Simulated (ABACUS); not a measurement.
# MnRh (P4/mmm) in ABACUS: equation of state, part 2 of 2

ABACUS 3.10.1. The steps go on from the part before.

### 7 Equation of state, PBE, collinear spin, ferromagnetic start, 14.30 Å³/atom (volume scaled by 1.04)

File INPUT:

```
INPUT_PARAMETERS
suffix              MnRh
calculation         scf
basis_type          pw
pseudo_dir          ./
symmetry            1
dft_functional      pbe
ecutwfc             97
pseudo_rcut         10
nspin               2
nbands              23
ks_solver           dav
smearing_method     fd
smearing_sigma      0.00367493
scf_thr             1e-08
scf_nmax            100
mixing_type         broyden
mixing_beta         0.4
cal_force           1
cal_stress          1
kpar                4
```

File STRU:

```
ATOMIC_SPECIES
Rh 102.9055 Rh.upf
Mn 54.9380 Mn.upf

LATTICE_CONSTANT
1.8897261246

LATTICE_VECTORS
2.8154987076 0.0000000000 0.0000000000
0.0000000000 2.8154987076 0.0000000000
0.0000000000 0.0000000000 3.6068474776

ATOMIC_POSITIONS
Direct

Rh
0.0
1
0.5000000000 0.5000000000 0.5000000000 1 1 1 mag 0.6

Mn
0.0
1
0.0000000000 0.0000000000 0.0000000000 1 1 1 mag 4
```

File KPT:

```
K_POINTS
0
Gamma
10 10 8 0 0 0
```

Potentials or basis: PseudoDojo NC SR 0.4.1 PBE standard, plane waves.

Launch:

```
$ OMP_NUM_THREADS=1 mpirun -np 4 abacus > log
```

running log:

```text
ABACUS v3.10.1

               Atomic-orbital Based Ab-initio Computation at UStc

 ------------------------------------------------------------------------------------

 READING GENERAL INFORMATION
                           global_out_dir = OUT.MnRh/
                           global_in_card = INPUT
                               pseudo_dir = ./
                              orbital_dir =
                                    DSIZE = 4
                                    GSIZE = 1

 READING UNITCELL INFORMATION
                                    ntype = 2
                  lattice constant (Bohr) = 1.88973
              lattice constant (Angstrom) = 1

 READING ATOM TYPE 1
                               atom label = Rh
                      L=0, number of zeta = 1
                      L=1, number of zeta = 1
                      L=2, number of zeta = 1
             number of atom for this type = 1
               magnetization of element 1 = 0.6

 READING ATOM TYPE 2
                               atom label = Mn
                      L=0, number of zeta = 1
                      L=1, number of zeta = 1
                      L=2, number of zeta = 1
             number of atom for this type = 1
               magnetization of element 2 = 4

                        TOTAL ATOM NUMBER = 2
DIRECT COORDINATES
    atom                   x                   y                   z     mag                  vx                  vy                  vz
taud_Rh1            0.5000000000        0.5000000000        0.5000000000  0.6000        0.0000000000        0.0000000000        0.0000000000
taud_Mn1            0.0000000000        0.0000000000        0.0000000000  4.0000        0.0000000000        0.0000000000        0.0000000000

                          Volume (Bohr^3) = 192.946
                             Volume (A^3) = 28.5916

 Lattice vectors: (Cartesian coordinate: in unit of a_0)
              +2.8155                  +0                  +0
                   +0             +2.8155                  +0
                   +0                  +0            +3.60685
 Reciprocal vectors: (Cartesian coordinate: in unit of 2 pi/a_0)
            +0.355177                  -0                  +0
                   -0           +0.355177                  -0
                   +0                  -0            +0.27725
 The esolver type has been set to : ksdft_pw

                PAO radial cut off (Bohr) = 10

 Read in pseudopotential file is Rh.upf
                     pseudopotential type = NC
          exchange-correlation functional = PBE
                 nonlocal core correction = 1
                        valence electrons = 17
                                     lmax = 2
                           number of zeta = 4
                     number of projectors = 6
                           L of projector = 0
[... 5 lines left out ...]
                PAO radial cut off (Bohr) = 10

 Read in pseudopotential file is Mn.upf
                     pseudopotential type = NC
          exchange-correlation functional = PBE
                 nonlocal core correction = 1
                        valence electrons = 15
                                     lmax = 2
                           number of zeta = 4
                     number of projectors = 6
                           L of projector = 0
                           L of projector = 0
                           L of projector = 1
                           L of projector = 1
                           L of projector = 2
                           L of projector = 2
     initial pseudo atomic orbital number = 20
 The readin total magnetization is 4.6

 SETUP THE ELECTRONS NUMBER
            electron number of element Rh = 17
      total electron number of element Rh = 17
            electron number of element Mn = 15
      total electron number of element Mn = 15
            AUTOSET number of electrons:  = 32
                           occupied bands = 16
                                   NBANDS = 23
                                   NLOCAL = 18

[... 84 lines left out ...]
K-POINTS REDUCTION ACCORDING TO SYMMETRY
     IBZ    DIRECT_X    DIRECT_Y    DIRECT_Z  WEIGHT  ibz2bz
       1  0.00000000  0.00000000  0.00000000  0.0013       0
       2  0.10000000  0.00000000  0.00000000  0.0050       1
       3  0.20000000  0.00000000  0.00000000  0.0050       2
       4  0.30000000  0.00000000  0.00000000  0.0050       3
       5  0.40000000  0.00000000  0.00000000  0.0050       4
       6  0.50000000  0.00000000  0.00000000  0.0025       5
[... 22 lines left out ...]
      29  0.20000000  0.10000000  0.12500000  0.0200     112
      30  0.30000000  0.10000000  0.12500000  0.0200     113
[... 75 further k points ...]

                               nkstot now = 105
[... K-POINTS DIRECT COORDINATES: 105 rows ...]

           k-point number in this process = 27
       minimum distributed K point number = 26
[... stars of the k points ...]
                             nks(nspin=2) = 54
                          nkstot(nspin=2) = 210

[... K-POINTS CARTESIAN COORDINATES: 54 rows ...]

[... K-POINTS DIRECT COORDINATES: 54 rows ...]

 SETUP PLANE WAVES FOR WAVE FUNCTIONS
     energy cutoff for wavefunc (unit:Ry) = 97
              fft grid for wave functions = [ 36, 36, 45 ]
                    number of plane waves = 3955
                         number of sticks = 253

 PARALLEL PW FOR WAVE FUNCTIONS
     PROC   COLUMNS(POT)             PW
        1            253           3955
 --------------- sum -------------------
        1            253           3955

 SETUP NONLOCAL PSEUDOPOTENTIALS IN PLANE WAVE BASIS
 Rh non-local projectors:
 projector 1 L=0
 projector 2 L=0
 projector 3 L=1
 projector 4 L=1
 projector 5 L=2
 projector 6 L=2
 Mn non-local projectors:
 projector 1 L=0
 projector 2 L=0
 projector 3 L=1
 projector 4 L=1
 projector 5 L=2
 projector 6 L=2
      TOTAL NUMBER OF NONLOCAL PROJECTORS = 36

 Init Non-Local PseudoPotential table :
 Init Non-Local-Pseudopotential done.

                                     npwx = 3128

 Make real space PAO into reciprocal space.
       max mesh points in Pseudopotential = 1001
     dq(describe PAO in reciprocal space) = 0.01
                                    max q = 1186

 number of pseudo atomic orbitals for Rh is 4
WARNING: norm of atomic wavefunction # 3 of atomic type Rh is 0.999998, renormalized
WARNING: norm of atomic wavefunction # 4 of atomic type Rh is 0.999701, renormalized

 number of pseudo atomic orbitals for Mn is 4
WARNING: norm of atomic wavefunction # 4 of atomic type Mn is 0.999871, renormalized

 -------------------------------------------
 SELF-CONSISTENT
 -------------------------------------------
                                 init_chg = atomic

 PW ALGORITHM --------------- ION=   1  ELEC=   1--------------------------------
          total magnetism (Bohr mag/cell) = 3.14737
       absolute magnetism (Bohr mag/cell) = 3.18738
                        nelec for spin up = 17.5737
                      nelec for spin down = 14.4263
[... 177 lines left out ...]
 Density error is 5.34650621218e-09
                          Error Threshold = 2.15671063074e-10
----------------------------------------------------------
     Energy           Rydberg                 eV
----------------------------------------------------------
 E_KohnSham     -452.4292851678      -6155.6162203486
 E_KS(sigma->0) -452.4284119532      -6155.6043396545
 E_Harris       -452.4289263017      -6155.6113377252
 E_band         -24.8291000097       -337.8172363441
 E_one_elec     -148.6590422319      -2022.6100335759
 E_Hartree      93.7879199579        1276.0501149954
 E_xc           -74.4832804848       -1013.3970203257
 E_Ewald        -323.0731359798      -4395.6355200541
 E_entropy(-TS) -0.0017464292        -0.0237613883
 E_descf        0.0000000000         0.0000000000
 E_exx          0.0000000000         0.0000000000
 E_Fermi        1.3400107907         18.2317821345
----------------------------------------------------------

 charge density convergence is achieved
 final etot is -6155.6162203 eV
 EFERMI = 18.231782135 eV

 STATE ENERGY(eV) AND OCCUPATIONS    NSPIN == 2
SPIN UP :
 1/27 kpoint (Cartesian) = 0.0000 0.0000 0.0000 (3121 pws)
       1       -62.6809     0.00125000
       2       -60.1110     0.00125000
       3       -31.5176     0.00125000
       4       -31.4992     0.00125000
       5       -31.4992     0.00125000
       6       -28.0178     0.00125000
[... 140 lines left out ...]
      22        30.1595        0.00000
      23        31.4193        0.00000

[... levels at 48 further k points ...]

------------------------------------------------------------------------------------------
 TOTAL-FORCE (eV/Angstrom)
------------------------------------------------------------------------------------------
                       Rh1         0.0000000000         0.0000000000         0.0000000000
                       Mn1         0.0000000000         0.0000000000         0.0000000000
------------------------------------------------------------------------------------------

----------------------------------------------------------------
 TOTAL-STRESS (KBAR)
----------------------------------------------------------------
         1.0757926735         0.0000000000         0.0000000000
         0.0000000000         1.0757926735        -0.0000000000
         0.0000000000        -0.0000000000       -97.0495574127
----------------------------------------------------------------
 TOTAL-PRESSURE: -31.632657 KBAR

 --------------------------------------------
 !FINAL_ETOT_IS -6155.6162203486073849 eV
 --------------------------------------------
```

Wall time 30 s (4 MPI ranks of AMD EPYC 9R45 (Zen 5), shared host); peak memory 0.64 GiB.

Results:

| Quantity | Value |
| --- | --- |
| Free energy | -6155.6162 eV |
| Pressure | -3.2 GPa |
| Band gap on the k mesh | none (metal or under the smearing width) |
| Net moment | 3.70 μB per cell |
| Absolute moment | 3.85 μB per cell |

### 8 Equation of state, PBE, collinear spin, ferromagnetic start, 14.57 Å³/atom (volume scaled by 1.06)

INPUT is that of step 7.

STRU, as its differences from that of step 7:

```diff
@@ -8,5 +8,5 @@
 LATTICE_VECTORS
-2.8154987076 0.0000000000 0.0000000000
-0.0000000000 2.8154987076 0.0000000000
-0.0000000000 0.0000000000 3.6068474776
+2.8334323039 0.0000000000 0.0000000000
+0.0000000000 2.8334323039 0.0000000000
+0.0000000000 0.0000000000 3.6298216478
```

KPT is that of step 7.

Launch:

```
$ OMP_NUM_THREADS=1 mpirun -np 4 abacus > log
```

Run time: 30 s. Hardware: 4 MPI ranks of AMD EPYC 9R45 (Zen 5), shared host; peak memory 0.64 GiB.

Results (log left out):

| Quantity | Value |
| --- | --- |
| Free energy | -6155.6012 eV |
| Pressure | -5.6 GPa |
| Band gap on the k mesh | none (metal or under the smearing width) |
| Net moment | 3.78 μB per cell |
| Absolute moment | 3.92 μB per cell |

### 9 Equation of state, PBE, collinear spin, ferromagnetic start

Potentials or basis: PseudoDojo NC SR 0.4.1 PBE standard, plane waves.

No new run: the results of the series are fitted here.

What came out:

```yaml
Equilibrium_volume: 13.95 Å³/atom
Bulk_modulus_at_fixed_shape_and_positions: 141 GPa
Pressure_derivative_of_the_bulk_modulus: "6.2 (rough: it moves with the points fitted)"
```

Energy against volume, from the lowest point:
| volume (Å³/atom) | energy (meV/atom) |
| --- | --- |
| 12.921 | 39.74 |
| 13.196 | 20.15 |
| 13.471 | 7.57 |
| 13.746 | 1.18 |
| 14.021 | 0.00 |
| 14.296 | 3.29 |
| 14.571 | 10.82 |

Caveat: the cell was scaled at fixed shape and fractional positions, which overstates the stiffness of a crystal with free parameters, most of all of layers and chains.
